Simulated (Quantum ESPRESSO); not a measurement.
# Pd (Fm-3m) in Quantum ESPRESSO: notebook

Aim: see how the results for Pd move with the level of theory and the settings. Levels: PBE, RPBE, LDA. Tasks: phonons.

Everything below comes from runs of Quantum ESPRESSO 7.5. Logs are shortened: lines on timing, memory, paths and dates and some standing lists are left out, and cuts for length are marked.

**1. Starting point**

Symmetry: Fm-3m, No. 225, cubic system. The conventional cell has a = 3.893 Å, b = 3.893 Å, c = 3.893 Å, α = 90.00°, β = 90.00°, γ = 90.00°. Pd (site symmetry m-3m) has 12 Pd at 2.75 Å as nearest neighbours.

**2. Phonons, PBE**

Input file pw.in:

```
&CONTROL
  calculation = 'scf'
  prefix = 'pwscf'
  outdir = './tmp'
  pseudo_dir = './pseudo'
  tprnfor = .true.
  tstress = .true.
  disk_io = 'low'
/
&SYSTEM
  ibrav = 0
  nat = 1
  ntyp = 1
  ecutwfc = 36
  ecutrho = 216
  nbnd = 15
  occupations = 'smearing'
  smearing = 'mp'
  degauss = 0.01469973
/
&ELECTRONS
  conv_thr = 2d-10
  electron_maxstep = 120
  mixing_beta = 0.5
/
ATOMIC_SPECIES
Pd   106.4200 Pd.GGA_PBE-JTH.UPF
CELL_PARAMETERS angstrom
   0.0000000000    1.9465000000    1.9465000000
   1.9465000000    0.0000000000    1.9465000000
   1.9465000000    1.9465000000    0.0000000000
ATOMIC_POSITIONS crystal
Pd     0.0000000000    0.0000000000    0.0000000000
K_POINTS automatic
12 12 12 0 0 0
```

Input file relax.in:

```
&CONTROL
  calculation = 'vc-relax'
  prefix = 'pwscf'
  outdir = './tmp'
  pseudo_dir = './pseudo'
  tprnfor = .true.
  tstress = .true.
  disk_io = 'low'
  nstep = 40
  forc_conv_thr = 0.0001
  etot_conv_thr = 1d-06
/
&SYSTEM
  ibrav = 0
  nat = 1
  ntyp = 1
  ecutwfc = 36
  ecutrho = 216
  nbnd = 15
  occupations = 'smearing'
  smearing = 'mp'
  degauss = 0.01469973
/
&ELECTRONS
  conv_thr = 2d-10
  electron_maxstep = 120
  mixing_beta = 0.5
/
&IONS
  ion_dynamics = 'bfgs'
/
&CELL
  cell_dynamics = 'bfgs'
  press = 0
  press_conv_thr = 0.2
/
ATOMIC_SPECIES
Pd   106.4200 Pd.GGA_PBE-JTH.UPF
CELL_PARAMETERS angstrom
   0.0000000000    1.9465000000    1.9465000000
   1.9465000000    0.0000000000    1.9465000000
   1.9465000000    1.9465000000    0.0000000000
ATOMIC_POSITIONS crystal
Pd     0.0000000000    0.0000000000    0.0000000000
K_POINTS automatic
12 12 12 0 0 0
```

Input file scf2.in:

```
&CONTROL
  calculation = 'scf'
  prefix = 'pwscf'
  outdir = './tmp'
  pseudo_dir = './pseudo'
  tprnfor = .true.
  tstress = .true.
  disk_io = 'low'
/
&SYSTEM
  ibrav = 0
  nat = 1
  ntyp = 1
  ecutwfc = 36
  ecutrho = 216
  nbnd = 15
  occupations = 'smearing'
  smearing = 'mp'
  degauss = 0.01469973
/
&ELECTRONS
  conv_thr = 1d-13
  electron_maxstep = 120
  mixing_beta = 0.5
  startingpot = 'file'
  startingwfc = 'file'
/
ATOMIC_SPECIES
Pd   106.4200 Pd.GGA_PBE-JTH.UPF
CELL_PARAMETERS angstrom
   0.0000000000    1.9896095786    1.9896095786
   1.9896095786    0.0000000000    1.9896095786
   1.9896095786    1.9896095786    0.0000000000
ATOMIC_POSITIONS crystal
Pd     0.0000000000    0.0000000000    0.0000000000
K_POINTS automatic
12 12 12 0 0 0
```

Input file ph.in:

```
phonons of Pd
&INPUTPH
  prefix = 'pwscf'
  outdir = './tmp'
  tr2_ph = 1d-16
  fildyn = 'dyn'
  niter_ph = 60
  alpha_mix(1) = 0.4
/
0.3535533906 0.3535533906 0.3535533906
```

Potentials or basis: JTH 2.0 PBE.

Command:

```sh
> OMP_NUM_THREADS=1 pw.x -in pw.in > pw.out
> OMP_NUM_THREADS=1 pw.x -in relax.in > relax.out
> OMP_NUM_THREADS=1 pw.x -in scf2.in > scf2.out
> OMP_NUM_THREADS=1 ph.x -in ph.in > ph.out
```

pw.out:

```text
This program is part of the open-source Quantum ESPRESSO suite
     for quantum simulation of materials; please cite
         "P. Giannozzi et al., J. Phys.:Condens. Matter 21 395502 (2009);
         "P. Giannozzi et al., J. Phys.:Condens. Matter 29 465901 (2017);
         "P. Giannozzi et al., J. Chem. Phys. 152 154105 (2020);
     in publications or presentations arising from this work. More details at

     file Pd.GGA_PBE-JTH.UPF: wavefunction(s)  4S 5S 4P 0P 4D 0D renormalized
     Message from routine setup:
     using ibrav=0 with symmetry is DISCOURAGED, use correct ibrav instead

     G-vector sticks info
     --------------------
     sticks:   dense  smooth     PW     G-vecs:    dense   smooth      PW
     Sum         409     265     91                 5329     2891     609

     Using Slab Decomposition

     bravais-lattice index     =            0
     lattice parameter (alat)  =       5.2020  a.u.
     unit-cell volume          =      99.5382 (a.u.)^3
     number of atoms/cell      =            1
     number of atomic types    =            1
     number of electrons       =        18.00
     number of Kohn-Sham states=           15
     kinetic-energy cutoff     =      36.0000  Ry
     charge density cutoff     =     216.0000  Ry
     scf convergence threshold =      2.0E-10
     mixing beta               =       0.5000
     number of iterations used =            8  plain     mixing
     Exchange-correlation= SLA PW PBX PBC
                           (   1   4   3   4   0   0   0)

     celldm(1)=   5.201975  celldm(2)=   0.000000  celldm(3)=   0.000000
     celldm(4)=   0.000000  celldm(5)=   0.000000  celldm(6)=   0.000000

     crystal axes: (cart. coord. in units of alat)
               a(1) = (   0.000000   0.707107   0.707107 )
               a(2) = (   0.707107   0.000000   0.707107 )
               a(3) = (   0.707107   0.707107   0.000000 )

     reciprocal axes: (cart. coord. in units 2 pi/alat)
               b(1) = ( -0.707107  0.707107  0.707107 )
               b(2) = (  0.707107 -0.707107  0.707107 )
               b(3) = (  0.707107  0.707107 -0.707107 )

     PseudoPot. # 1 for Pd read from file:
     Pd.GGA_PBE-JTH.UPF
     Pseudo is Projector augmented-wave + core cor, Zval = 18.0
     Generated using ATOMPAW code
     Shape of augmentation charge: SINC**2
     Using radial grid of 1083 points,  6 beta functions with:
                l(1) =   0
                l(2) =   0
                l(3) =   1
                l(4) =   1
                l(5) =   2
                l(6) =   2
     Q(r) pseudized with 0 coefficients

     atomic species   valence    mass     pseudopotential
     Pd               18.00   106.42000     Pd( 1.00)

     48 Sym. Ops., with inversion, found

   Cartesian axes

     site n.     atom                  positions (alat units)
         1        Pd     tau(   1) = (   0.0000000   0.0000000   0.0000000  )

     number of k points=    72  Methfessel-Paxton smearing, width (Ry)=  0.0147
                       cart. coord. in units 2pi/alat
        k(    1) = (   0.0000000   0.0000000   0.0000000), wk =   0.0011574
        k(    2) = (   0.0589256   0.0589256  -0.0589256), wk =   0.0092593
        k(    3) = (   0.1178511   0.1178511  -0.1178511), wk =   0.0092593
        k(    4) = (   0.1767767   0.1767767  -0.1767767), wk =   0.0092593
        k(    5) = (   0.2357023   0.2357023  -0.2357023), wk =   0.0092593
        k(    6) = (   0.2946278   0.2946278  -0.2946278), wk =   0.0092593
[... 64 lines left out ...]
        k(   71) = (  -0.7071068   0.2357023   0.0000000), wk =   0.0138889
        k(   72) = (  -0.7071068   0.3535534   0.0000000), wk =   0.0069444

     Dense  grid:     5329 G-vectors     FFT dimensions: (  25,  25,  25)

     Smooth grid:     2891 G-vectors     FFT dimensions: (  20,  20,  20)

     Check: negative core charge=   -0.000050

     Initial potential from superposition of free atoms

     starting charge      17.9994, renormalised to      18.0000
     Starting wfcs are   18 randomized atomic wfcs

     Self-consistent Calculation

     iteration #  1     ecut=    36.00 Ry     beta= 0.50
     Davidson diagonalization with overlap
     ethr =  1.00E-02,  avg # of iterations =  7.9

     Threshold (ethr) on eigenvalues was too large:
     Diagonalizing with lowered threshold

     Davidson diagonalization with overlap
     ethr =  3.07E-04,  avg # of iterations =  5.8

     total energy              =    -511.98864493 Ry
     estimated scf accuracy    <       0.06070359 Ry

     iteration #  2     ecut=    36.00 Ry     beta= 0.50
     Davidson diagonalization with overlap
     ethr =  3.37E-04,  avg # of iterations =  2.1
[... 56 lines left out ...]
     total energy              =    -512.01406631 Ry
     estimated scf accuracy    <       0.00000003 Ry

     iteration #  9     ecut=    36.00 Ry     beta= 0.50
     Davidson diagonalization with overlap
     c_bands:  1 eigenvalues not converged
     ethr =  1.60E-10,  avg # of iterations =  2.8

     End of self-consistent calculation

          k = 0.0000 0.0000 0.0000 (   339 PWs)   bands (ev):

   -59.8546 -25.3673 -25.3673 -25.3673  17.1705  21.4336  21.4336  21.4336
    23.0359  23.0359  41.5335  46.2959  46.2959  46.2959  51.3721

          k = 0.0589 0.0589-0.0589 (   341 PWs)   bands (ev):

   -59.8510 -25.3953 -25.3713 -25.3713  17.4261  21.3494  21.5182  21.5182
    22.9973  22.9973  41.7853  44.7732  46.5826  46.5826  52.2156
[... 298 lines left out ...]
   -59.7835 -25.7148 -25.5618 -25.5109  19.3938  19.7261  22.7434  23.6172
    24.4118  29.6351  34.8225  35.8098  37.9649  46.3202  49.4100

          k =-0.0000-0.4714 0.5893 (   372 PWs)   bands (ev):

   -59.7835 -25.6826 -25.6082 -25.4981  19.6664  20.1953  22.0687  23.2238
    24.2409  31.7350  32.6454  35.0550  39.0326  46.0137  52.4913

          k =-0.7071 0.1179-0.0000 (   364 PWs)   bands (ev):

   -59.7823 -25.7392 -25.5367 -25.5216  19.1000  19.3770  23.6351  23.9481
    24.5458  28.9589  34.8685  37.0025  37.0260  46.5286  47.0176

          k =-0.2357-0.4714 0.7071 (   357 PWs)   bands (ev):

   -59.7958 -25.6735 -25.5367 -25.4619  20.2587  20.2788  21.2688  23.2131
    23.5130  26.8895  37.0352  37.4607  40.6733  47.7854  48.7555

          k =-0.1768-0.4125 0.6482 (   366 PWs)   bands (ev):
[... 26 lines left out ...]
   -59.7823 -25.6968 -25.5799 -25.5232  19.6206  19.9638  22.1884  23.3346
    24.5468  31.0576  34.6772  35.4197  36.2270  47.9359  50.3371

          k =-0.7071 0.3536 0.0000 (   380 PWs)   bands (ev):

   -59.7823 -25.6386 -25.6386 -25.5240  19.9621  20.9169  20.9169  22.9410
    24.5474  33.3167  33.3167  34.5633  35.9414  50.0885  50.0885

     the Fermi energy is    24.2341 ev

!    total energy              =    -512.01406633 Ry
     total all-electron energy =      -512.014066 Ry
     estimated scf accuracy    <          6.2E-11 Ry
     smearing contrib. (-TS)   =      -0.00028810 Ry
     internal energy E=F+TS    =    -512.01377822 Ry

     The total energy is F=E-TS. E is the sum of the following terms:
     one-electron contribution =     -80.74931642 Ry
     hartree contribution      =      28.96642280 Ry
     xc contribution           =     -23.81445824 Ry
     ewald contribution        =    -201.92403450 Ry
     one-center paw contrib.   =    -234.49239186 Ry

     convergence has been achieved in   9 iterations

     Forces acting on atoms (cartesian axes, Ry/au):

     atom    1 type  1   force =     0.00000000    0.00000000    0.00000000

     Total force =     0.000000     Total SCF correction =     0.000000

     Computing stress (Cartesian axis) and pressure

          total   stress  (Ry/bohr**3)                   (kbar)     P=      128.00
   0.00087015  -0.00000000  -0.00000000          128.00       -0.00       -0.00
  -0.00000000   0.00087015  -0.00000000           -0.00      128.00       -0.00
  -0.00000000  -0.00000000   0.00087015           -0.00       -0.00      128.00

=------------------------------------------------------------------------------=
   JOB DONE.
=------------------------------------------------------------------------------=
```

Run time: 7.7 min. Hardware: 1 thread of Arm Neoverse V1, shared host; peak memory 0.1 GiB.

Results:

```yaml
Free_energy: -6966.3538 eV
Relaxed_volume: 15.75 Å³/atom
Relaxed_cell: a = 2.814 Å, b = 2.814 Å, c = 2.814 Å, α = 60.00°, β = 60.00°, γ = 60.00°
Space_group_after_relaxing_to_0.05_Å: Fm-3m (No. 225)
Pressure_after_relaxing: 0.4 GPa
Band_gap_on_the_k_mesh: none (metal or under the smearing width)
Highest_phonon_frequency_at_the_q_point_run: 213 cm⁻¹
```

The path:
```
step  energy change (eV)  largest force (eV/Å)  pressure (GPa)  volume (Å³)
   1              0.0000                0.0000           12.80        14.75
   2             -0.0373                0.0000            0.22        15.73
   3             -0.0373                0.0000            0.02        15.75
```

Final structure:
```
Pd
1.0
     0.00000    1.98961    1.98961
     1.98961    0.00000    1.98961
     1.98961    1.98961    0.00000
Pd
1
Direct
  0.00000 0.00000 0.00000
```

Phonon frequencies in cm⁻¹ (negative: imaginary):
```tsv
q point	frequencies
(0.500, 0.500, 0.500)	102 102 213
```

Phonon modes at q = (0.500, 0.500, 0.500) in reciprocal lattice units:
| mode | symmetry | cm⁻¹ |
| --- | --- | --- |
| 1 | E_u | 102 |
| 2 | E_u | 102 |
| 3 | A_2u | 213 |

Caveat: the cutoff is low for these files, which shifts pressure and relaxed volume.

[end of part 1 of 3]
